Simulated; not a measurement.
LaH3O3 — La-139 nuclear quadrupole resonance

Cell: a Materials Project structure (computed, not necessarily an observed phase).

Space group P6_3 (No. 173); a = 6.5145, c = 3.8346 Å, γ = 120.00°.

```
site  Wyckoff  site symmetry       x       y       z
  La       2b            3..  0.3333  0.6667  0.3166
   H       6c              1  0.8678  0.7249  0.3495
   O       6c              1  0.9195  0.6115  0.3062
```

One atom of each set is listed.

All values are calculated (DFT, r2SCAN, plane waves and PAW, scalar-relativistic, 500 eV cutoff, Γ-centred 4×4×6 k-points, Fermi–Dirac smearing 0.02 eV), not measured.

La-139: I = 7/2, Q = 206.0 mb (year-2017 value). Static lattice, zero field.

Task: The simulated lines lie at 1.41, 2.82, 4.22 MHz. What are |C_Q|, η and |V_zz| at La?

Result: For I = 7/2 and η = 0 the lines are |C_Q|/14 times 1, 2 and 3; η shifts the lowest up most. Here |C_Q| = 19.7 MHz, η = 0.00 and |V_zz| = 3.96 × 10²¹ V/m². The calculation gives V_zz negative; the lines don't show the sign. The site has 9 O at 2.54–2.62 Å.

An axis of threefold or higher order runs through La, so V_zz lies along it and η is zero.

Without spin–orbit coupling (the program notes it for La) the gradients can shift by some per cent, and by up to a factor of two, as the program warns.

The run took 37 s of wall time (37 s of CPU time) and 0.68 GiB at its peak, on 1 thread of Arm Neoverse V1 (aarch64; 8 cores open to the job, memory cap 2.5 GiB, no GPU), a shared host with a load of 0.7 a core.
